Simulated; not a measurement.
The cell is the one relaxed in the Materials Project (mp-7017), not relaxed further here; entries there can be hypothetical.

NaNbN2: DFT, r2SCAN, all-electron LAPW, scalar-relativistic.

Command: `dft run input.yaml --threads 1 --pin off --max-ram 4096MiB --backend cpu --events-out ev --progress --plain --runs-dir out` The run took 2.3 min on 1 thread of Arm Neoverse V1 (shared host).

```yaml
crystal:
  lattice:
    - [1.5720665577, 0.9076330503, 5.6442563509]
    - [-1.5720665577, 0.9076330503, 5.6442563509]
    - [0.0, -1.8152661006, 5.6442563509]
  atoms:
    - { symbol: Na, position: [0.5, 0.5, 0.5] }
    - { symbol: Nb, position: [0.0, 0.0, 0.0] }
    - { symbol: "N", position: [0.73214882, 0.73214882, 0.73214882] }
    - { symbol: "N", position: [0.26785118, 0.26785118, 0.26785118] }
kpoints:
  mp_grid: { grid: [11, 11, 11] }
  band_path:
    path:
      - [0.0, 0.0, 0.0]
      - [0.5, 0.5, 0.5]
      - [0.8160941819, 0.1839058181, 0.5]
      - [0.5, -0.1839058181, 0.1839058181]
      - [0.5, 0.0, 0.0]
      - [0.0, 0.0, 0.0]
      - [0.341952909, -0.341952909, 0.0]
      - [0.658047091, 0.0, 0.341952909]
      - [0.5, 0.0, 0.5]
    npoints: 14
scf:
  occupations: { method: fermi_dirac, width: 0.03 }
hamiltonian:
  xc: r2scan
  pseudopotentials: { kind: all_electron, lapw: { basis_error: 0.001 } }
output:
  forces: true
  stress: true
  eigenvalues: true
  populations: true
  dos: { projected: true, de: 0.2, e_range: [-14, 8] }
```

Output:

```
Na: projections on atomic orbitals take those of the free atom 1s2 2s2 2p6 3s1, of charge +0.00 (hamiltonian.pseudopotentials.projection_atoms)
Nb: projections on atomic orbitals take those of the free atom 1s2 2s2 2p6 3s2 3p6 3d10 4s2 4p6 4d4 5s1, of charge +0.00 (hamiltonian.pseudopotentials.projection_atoms)
N: projections on atomic orbitals take those of the free atom 1s2 2s2 2p3, of charge +0.00 (hamiltonian.pseudopotentials.projection_atoms)
LAPW: plane waves up to 9.374 Å⁻¹, error target 1.0e-3 eV per atom; small_component_spin mean_spin; N in spheres of 0.966 Å, 7 of its electrons in bands, Dirac shells []; Na in spheres of 1.161 Å, 9 of its electrons in bands, Dirac shells []; Nb in spheres of 1.161 Å, 31 of its electrons in bands, Dirac shells []
Engine: dft
Pseudopotentials: kind: all_electron
Pseudopotential: Na, LAPW, valence charge 9, Koelling and Harmon's equation, gaussian nucleus
Pseudopotential: Nb, LAPW, valence charge 31, Koelling and Harmon's equation, gaussian nucleus
Pseudopotential: N, LAPW, valence charge 7, Koelling and Harmon's equation, gaussian nucleus
Functional definition: r2SCAN
  parameter k0 = 0.174
  parameter k1 = 0.065
  parameter a1 = 4.9479
  exchange = r2scan_x(k0 = k0, k1 = k1, a1 = a1)
  correlation = r2scan_c
Crystal: 4 atoms, lattice volume = 48.321 Å³
Basis set: ecut = 334.8053484175978 eV, 677 PW (Γ), FFT grids on a1−a3, a2−a3, a3, exchange–correlation at level 3
Bands: 33, of which v1, the nominal top of the filled ones, is band 27 counted from 1 (26 counted from 0)
Symmetry: 12 space group operations
Space group: R-3m (ITA 166), of the structure as read, at distance tolerance 3.6e-5 Å
k-points: 146 of 1331
Non-local potential: Na, projectors of the file, none
Non-local potential: Nb, projectors of the file, none
Non-local potential: N, projectors of the file, none
Initial density: superposition of atomic densities (chi_scale 0.1, normalization cell, long waves kept (reshape's long-wave potential 0.11 eV rms))
Initial wavefunctions: plane waves of lowest kinetic energy (no species holds an atomic orbital)
Functional: x = r2scan, c = r2scan; τ floored in thin density (d = 2e-4 eV/Å³)
iter 1 solved again at ethr=3.74e-2 eV; its pass at ethr=1.00e-1 eV (dr2=2.02e1 eV) is discarded
SCF iter   1: F=—  HF=-111377.166107 eV  |F-HF|=—  |Δ(HF+E_count)|=         —  Δρ=1.74e-1  dr2=2.02e1  dr2_τ=6.72e0  ethr=3.74e-2  ⟨swp⟩=2.0  Hψ=30197  notcnv=0
preconditioner: auto → Resta (q_TF=auto, 2.779 Å⁻¹)  ε∞=2.8  [insulator: Δε(μ)=4.650 eV  Ē_g=21.325 eV  σ=0.030 eV  W_gap=1.00  n_scr=22 (ndim 8)  ℏωp=28.3 eV  f_vac=0.001  D(μ)=0.00/eV (n_scr^D=0)  ε∞_Penn≈2.8]
SCF iter   2: F=—  HF=-111370.680313 eV  |F-HF|=—  |Δ(HF+E_count)|=    6.49e0  Δρ=5.62e-2  dr2=2.56e0  dr2_τ=1.01e1  ethr=3.74e-2  ⟨swp⟩=2.9  Hψ=13990  notcnv=0
preconditioner: auto → Kerker (q_TF=auto, 2.779 Å⁻¹)  [metal: Δε(μ)=0.013 eV  Ē_g=14.957 eV  σ=0.030 eV  W_gap=0.11  n_scr=22 (ndim 8)  ℏωp=25.1 eV  f_vac=0.056 (ignored in choosing the arm: the first look at the density read no void)  D(μ)=0.50/eV (n_scr^D=2)]
SCF iter   3: F=—  HF=-111369.868769 eV  |F-HF|=—  |Δ(HF+E_count)|=   8.12e-1  Δρ=4.53e-2  dr2=1.36e0  dr2_τ=7.91e-3  ethr=4.74e-3  ⟨swp⟩=2.9  Hψ=15553  notcnv=0
SCF iter   4: F=—  HF=-111370.462277 eV  |F-HF|=—  |Δ(HF+E_count)|=         —  Δρ=5.23e-2  dr2=2.44e0  dr2_τ=5.34e0  ethr=2.51e-3  ⟨swp⟩=3.0  Hψ=15645  notcnv=0
the basis was enlarged: its passes take 1.4 MiB over the memory plan, 1 of 1 planned eigensolver slots
SCF iter   5: F=—  HF=-111370.025524 eV  |F-HF|=—  |Δ(HF+E_count)|=   4.37e-1  Δρ=3.43e-2  dr2=1.03e0  dr2_τ=1.08e0  ethr=2.51e-3  ⟨swp⟩=2.0  Hψ=13724  notcnv=0
iter 6 solved again at ethr=1.30e-4 eV; its pass at ethr=1.91e-3 eV (dr2=7.03e-2 eV) is discarded
SCF iter   6: F=—  HF=-111369.775220 eV  |F-HF|=—  |Δ(HF+E_count)|=   2.50e-1  Δρ=7.55e-3  dr2=7.01e-2  dr2_τ=1.12e-1  ethr=1.30e-4  ⟨swp⟩=2.0  Hψ=23942  notcnv=0
SCF iter   7: F=—  HF=-111369.763921 eV  |F-HF|=—  |Δ(HF+E_count)|=   1.13e-2  Δρ=5.67e-3  dr2=3.31e-2  dr2_τ=3.42e-3  ethr=1.30e-4  ⟨swp⟩=2.0  Hψ=15150  notcnv=0
SCF iter   8: F=—  HF=-111369.756510 eV  |F-HF|=—  |Δ(HF+E_count)|=   7.41e-3  Δρ=8.55e-4  dr2=9.05e-4  dr2_τ=5.60e-4  ethr=6.13e-5  ⟨swp⟩=2.0  Hψ=15317  notcnv=0
SCF iter   9: F=—  HF=-111369.756392 eV  |F-HF|=—  |Δ(HF+E_count)|=   1.18e-4  Δρ=5.79e-4  dr2=3.06e-4  dr2_τ=1.92e-4  ethr=1.68e-6  ⟨swp⟩=2.0  Hψ=14454  notcnv=0
SCF iter  10: F=—  HF=-111369.756324 eV  |F-HF|=—  |Δ(HF+E_count)|=   6.79e-5  Δρ=9.60e-5  dr2=7.12e-6  dr2_τ=3.97e-6  ethr=5.67e-7  ⟨swp⟩=2.0  Hψ=14454  notcnv=0
SCF iter  11: F=—  HF=-111369.756327 eV  |F-HF|=—  |Δ(HF+E_count)|=   3.01e-6  Δρ=1.91e-5  dr2=2.21e-7  dr2_τ=5.34e-7  ethr=1.32e-8  ⟨swp⟩=2.1  Hψ=14473  notcnv=0
SCF iter  12: F=-111369.756327 eV  HF=-111369.756327 eV  |F-HF|=3.25e-9  |Δ(HF+E_count)|=   2.34e-8  Δρ=9.85e-6  dr2=6.40e-8  dr2_τ=4.03e-9  ethr=4.10e-10  ⟨swp⟩=2.6  Hψ=14612  notcnv=0
SCF 1 converged in 12 iterations: F = -111369.756327 eV  dr2 = 6.40e-8
NSCF: frozen V_eff on 113 k-points
SCF converged after 12 iterations
Free energy (F): -111369.756327 eV
Harris-Foulkes:  -111369.756327 eV  (|F-HF|=3.25e-9)
Internal energy: -111369.756327 eV  (E = F + TS)
E sigma→0 (E₀):  -111369.756327 eV
Fermi energy:    11.692758 eV
--- Per-component energies (eV) ---
  E_band       = -6514.193045
  E_kinetic    = 114951.595523
  E_xc         = -4027.592652
  E_electrostatic = -222293.759197  (all electrons and nuclei)
  E_smearing   = -0.000000  (= −TS)
  E_closure    = 0.000000  (closes the sum)
  Σ components = -111369.756327   (vs F -111369.756327, Δ=0.00e0)
  Basis errors (estimates in eV, not in F): energy 4.9e-4 per atom: plane waves 4.5e-4 (2.4e-4 summed), levels above the bands 6.5e-122, relativity 1.2e-7, radial functions 4.5e-5, core shells 1.5e-11; eigenvalues (radial functions only) 2.8e-6; not estimated: angular momenta, meshes, grids; target (lapw.basis_error) 1.0e-3; muffin-tin radii N 0.966 Å, Na 1.161 Å, Nb 1.161 Å
--- Forces (eV/Å), atoms counted from 1 ---
  atom   1  Na    -0.00000000     0.00000000     0.00000000
  atom   2  Nb    -0.00000000     0.00000000     0.00000000
  atom   3  N      0.00000000    -0.00000000    -0.50003679
  atom   4  N      0.00000000     0.00000000     0.50003679
  max |Σ_I F_I| component: 3.29e-31 eV/Å
--- Stress (GPa, compression-positive) ---
       -4.530092       0.000000       0.000000
        0.000000      -4.530092      -0.000000
        0.000000      -0.000000      -3.636072
  P = ⅓ Tr σ = -4.2321 GPa (-42.321 kbar)
--- Band table (eV; the first three rows and the last of 146) ---
  k-point 0: bands = ["-433.2858", "-368.6175", "-368.6175", "-338.7927", "-338.7920", "-338.7920", "-185.0122", "-185.0110", "-185.0110", "-185.0054", "-185.0054", "-46.1173", "-41.8115", "-21.5036", "-21.1074", "-21.1074", "-12.2430", "-12.1986", "-12.1986", "-4.1859", "-2.0022", "5.6615", "6.7738", "6.7738", "10.2759", "11.0545", "11.0545", "12.6005", "12.6005", "14.3969", "16.8213", "18.4815", "18.4815"]
  k-point 1: bands = ["-433.2858", "-368.6175", "-368.6175", "-338.7927", "-338.7920", "-338.7920", "-185.0122", "-185.0110", "-185.0110", "-185.0054", "-185.0054", "-46.1109", "-41.8106", "-21.4910", "-21.1697", "-21.1202", "-12.2401", "-12.2113", "-12.2012", "-4.0403", "-2.0969", "5.8304", "6.7156", "6.8826", "10.2883", "10.5136", "10.6659", "12.8666", "13.0525", "14.4390", "17.0925", "17.9950", "18.4232"]
  k-point 2: bands = ["-433.2858", "-368.6175", "-368.6175", "-338.7927", "-338.7920", "-338.7920", "-185.0122", "-185.0110", "-185.0110", "-185.0054", "-185.0054", "-46.0936", "-41.8080", "-21.4576", "-21.3329", "-21.1541", "-12.2451", "-12.2320", "-12.2083", "-3.6573", "-2.3253", "6.1946", "6.7699", "7.1512", "9.0247", "10.1116", "10.7833", "13.0563", "13.7763", "14.5985", "17.0269", "18.1848", "18.3335"]
  k-point 145: bands = ["-433.2858", "-368.6175", "-368.6175", "-338.7927", "-338.7920", "-338.7920", "-185.0122", "-185.0110", "-185.0110", "-185.0054", "-185.0054", "-46.1109", "-41.8106", "-21.4903", "-21.1697", "-21.1202", "-12.2475", "-12.2111", "-12.2013", "-3.8987", "-2.2960", "6.5102", "6.6200", "6.9003", "9.3326", "10.3050", "10.6204", "12.8117", "13.0495", "14.9114", "17.5193", "18.5120", "18.9852"]
--- Löwdin populations: 4 sites ---
  site symbol       q [e]
     0     Na     10.2605
     1     Nb     39.7892
     2      N      7.9097
     3      N      7.9097
  spilling = 0.001983 (of n_electrons = 66.000000)
```

populations.tsv:

```
# site	symbol	l	j	q
# orbitals = lowdin
# n_electrons = 66.000000
# spilling = 0.001983
# projection_atom_Na: 1s2 2s2 2p6 3s1
# projection_atom_Nb: 1s2 2s2 2p6 3s2 3p6 3d10 4s2 4p6 4d4 5s1
# projection_atom_N: 1s2 2s2 2p3
0	Na	0_1S	-	1.999809
0	Na	0_2S	-	1.978472
0	Na	0_3S	-	0.286622
0	Na	1_2P	-	5.995604
1	Nb	0_1S	-	1.999996
1	Nb	0_2S	-	1.999818
1	Nb	0_3S	-	1.996918
1	Nb	0_4S	-	1.937238
1	Nb	0_5S	-	0.445540
1	Nb	1_2P	-	5.999997
1	Nb	1_3P	-	5.999878
1	Nb	1_4P	-	5.984526
1	Nb	2_3D	-	9.999927
1	Nb	2_4D	-	3.425400
2	N	0_1S	-	1.996858
2	N	0_2S	-	1.625310
2	N	1_2P	-	4.287506
3	N	0_1S	-	1.996858
3	N	0_2S	-	1.625310
3	N	1_2P	-	4.287506
```
